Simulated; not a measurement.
**Calculated gradients around a point defect for MgF2 with oxygen replacing F**

Defect: oxygen replacing F, cell charge -1, 36 atoms; a supercell of MgF2 (rutile type, P4_2/mnm) built from an entry of the Crystallography Open Database (COD), with the ions relaxed around the defect (PBE).

Space group Pmm2 (No. 25); a = 6.5407, b = 9.1560, c = 6.5407 Å.

```csv
site,Wyckoff,site symmetry,x,y,z
Mg1,1a,mm2,0.0000,0.0000,0.0179
Mg2,2g,m..,0.0000,0.3319,0.9965
Mg4,1c,mm2,0.5000,0.0000,0.4988
Mg5,2h,m..,0.5000,0.3333,0.5032
Mg7,2g,m..,0.0000,0.1574,0.4912
Mg8,1b,mm2,0.0000,0.5000,0.4979
Mg10,2h,m..,0.5000,0.1667,0.9992
Mg11,1d,mm2,0.5000,0.5000,0.0030
O,1a,mm2,0.0000,0.0000,0.3038
F14,2g,m..,0.0000,0.3373,0.2990
F16,1c,mm2,0.5000,0.0000,0.8031
F17,2h,m..,0.5000,0.3374,0.8053
F19,4i,1,0.3069,0.1704,0.5086
F20,2f,.m.,0.3037,0.5000,0.5001
F22,4i,1,0.7982,0.1727,0.9910
F23,2f,.m.,0.8028,0.5000,0.9973
F25,1a,mm2,0.0000,0.0000,0.7134
F26,2g,m..,0.0000,0.3339,0.6925
F28,1c,mm2,0.5000,0.0000,0.1962
F29,2h,m..,0.5000,0.3342,0.1994
```

One atom of each set is listed; the run and its k-mesh use a cell of 36 atoms with edges of 6.54, 6.54, 9.16 Å.

The numbers come from a DFT calculation (PBE, plane waves and PAW, scalar-relativistic, 420 eV cutoff, Γ-centred 3×3×2 k-points, Fermi–Dirac smearing 0.01 eV, cell charge -1).

Conventions: |V_zz| ≥ |V_yy| ≥ |V_xx|, η = (V_xx − V_yy)/V_zz, C_Q = eQV_zz/h.

Moments used: Q(17O) = -25.58 mb; Q(25Mg) = 199.4 mb. A dash for C_Q marks nuclei without such a moment.

The last gradient column comes from a run on the pure host: its own cell of 6 atoms at the same lattice, PBE, 7×7×11 k-points, ions relaxed with PBE. Small differences can come from the two k-meshes. Its pressure is 5 GPa.

(1) List the sites by distance from the defect with their parameters.

Answers

(1) The run is not spin-polarised.

```csv
site,atoms alike,distance (Å),to the next image (Å),V_zz (10²¹ V/m²),η,C_Q (MHz),V_zz (η) in the pure host
O,1,0.00,6.54,-1.43,0.10,0.884,F -4.90 (0.34)
Mg1,1,1.87,4.67,-3.78,0.23,-18.2,0.73 (0.24)
Mg7,2,1.89,5.51,-2.44,0.33,-11.7,0.73 (0.24)
F25,1,2.68,3.86,-4.30,0.44,–,-4.90 (0.34)
F19,4,2.87,4.98,-4.66,0.17,–,-4.90 (0.34)
F22,4,2.90,4.94,-5.25,0.52,–,-4.90 (0.34)
F14,2,3.09,6.07,-4.40,0.55,–,-4.90 (0.34)
F28,1,3.35,3.35,-5.54,0.27,–,-4.90 (0.34)
Mg4,1,3.51,3.51,0.86,0.41,4.15,0.73 (0.24)
Mg2,2,3.64,5.45,0.55,0.51,2.65,0.73 (0.24)
F26,2,3.98,5.03,-4.85,0.34,–,-4.90 (0.34)
Mg10,2,4.12,4.12,1.07,0.71,5.14,0.73 (0.24)
F17,2,5.56,5.56,-5.03,0.35,–,-4.90 (0.34)
Mg11,1,5.96,5.96,0.60,0.71,2.90,0.73 (0.24)
```

The nearest sites are listed, then the nearest (where missing) and the farthest of each element: 14 of 20 sites, with |V_zz| up to 5.15 on the others.

Against the pure host, among the host's own atoms, the gradient tensor moves most on Mg1 at 1.87 Å, by 3.50 along its most changed direction (V_zz from 0.73 to -3.78, now along another axis); on Mg11, the farthest listed (5.96 Å), it moves by 0.19. On Mg1 and Mg7 the largest value lies along another axis than in the host, so the two V_zz can't be compared directly.

The impurity has 3 Mg at 1.87–1.89 Å.

The defect repeats with the cell of 36 atoms, so it feels its images. F28, Mg4, Mg10, F17 and Mg11 lie about as near to a second image as to the first, so V_zz and η there (zeros too) aren't those beside a lone defect. The relaxation keeps the site symmetry mm2 of the start, so the impurity can move only along its axis; a start off the site could end lower. A uniform background compensates the cell's charge.

The relaxation (5 steps) took 3.8 min of wall time (3.8 min of CPU time) and 1 GiB at its peak, on 1 thread of Arm Neoverse V2 (aarch64; 8 cores open to the job, memory cap 3.0 GiB, no GPU), a shared host with a load of 0.4 a core.
